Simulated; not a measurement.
The system is ZrGa3.

```xyz
4
Lattice="-1.9855 1.9855 4.3645 1.9855 -1.9855 4.3645 1.9855 1.9855 -4.3645" Properties=species:S:1:pos:R:3 pbc="T T T"
Zr    0.0000    0.0000    0.0000
Ga    1.9855    0.0000    2.1822
Ga    0.0000    1.9855    2.1822
Ga    0.0000    0.0000    4.3645
```

| Item | Value |
| --- | --- |
| Program | unnamed code |
| Task | relaxation of cell and atoms |
| Functional | PBEsol |
| Potentials or basis | built-in PAW |
| Cutoff | 420 eV (not typed: the program's choice for these potentials) |
| k mesh | 9 × 9 × 9 |
| Occupations | fermi-dirac, width 0.05 eV |
| Spin | no spin polarisation |

At the start: volume 17.21 Å³/atom.

How do energy, volume and symmetry change on relaxing?

It ends after 6 steps and the volume is 16.85 Å³/atom (-2.1 %); space group I4/mmm (No. 139, to 0.05 Å).

The path:
```csv
step,energy change (eV),largest force (eV/Å),volume (Å³)
1,0.0000,0.0000,68.82
2,-0.0786,0.0000,66.70
3,-0.0964,0.0000,67.71
4,-0.0971,0.0000,67.35
5,-0.0971,0.0000,67.40
6,-0.0967,0.0000,67.40
```

Final structure:
```
CELL_PARAMETERS angstrom
-1.93150 1.93150 4.51659
1.93150 -1.93150 4.51659
1.93150 1.93150 -4.51659
ATOMIC_POSITIONS crystal
Zr 0.00000 0.00000 0.00000
Ga 0.25000 0.75000 0.50000
Ga 0.75000 0.25000 0.50000
Ga 0.50000 0.50000 0.00000
```

Caveat: the plane-wave basis is chosen anew once the cell has moved, so the energies of steps on either side of that aren't comparable; the PAW data sets come from PBE, with cores solved anew for the run's functional, which leaves a small shift of forces and pressure.

The PBEsol cell relaxation behind this (4 atoms in its input) took 30 s of wall time on 2 threads of Arm Neoverse V2, with a peak memory of 0.46 GiB. The command was `dft run input.yaml --threads 2 --pin off --max-ram 5632MiB --backend cpu --events-out ev --progress --plain --runs-dir out`. The host was shared, so the time is rough. The program was a development build.
